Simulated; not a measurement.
Crystal: Ta2C.

```xyz
3
Lattice="3.1059 0.0000 0.0000 -1.5530 2.6898 0.0000 0.0000 0.0000 4.9464" Properties=species:S:1:pos:R:3 pbc="T T T"
Ta    1.5530    0.8966    3.6999
Ta    0.0000    1.7932    1.2465
C     0.0000    0.0000    0.0000
```

Base run:

```yaml
Program: an electronic-structure code
Functional: PBEsol
Potentials_or_basis: all-electron LAPW, non-relativistic
Cutoff: 313 eV (chosen from the basis error)
Basis_error_allowed: 0.002 eV/atom
k_mesh: 10 × 10 × 6
Occupations: fermi-dirac, width 0.05 eV
Spin: no spin polarisation
```

Its results: pressure 11.5 GPa.

**Question.** The run is repeated on the same cell with these changes: potentials or basis from all-electron LAPW, non-relativistic to all-electron LAPW, inner shells corrected to Dirac's equation. What comes out?

**Answer.** Pressure -3.1 GPa.

Caveats: relativity is left out, which matters for the heavier elements (some runs).

The runs don't all hold the same shells in valence.

Run times: of two timed runs behind this (PBEsol band structure; inputs of 3 atoms), the shorter took 31 s of wall time and the longer 34 s, on 2 threads of Arm Neoverse V2. The hosts were shared, and the program was a development build.
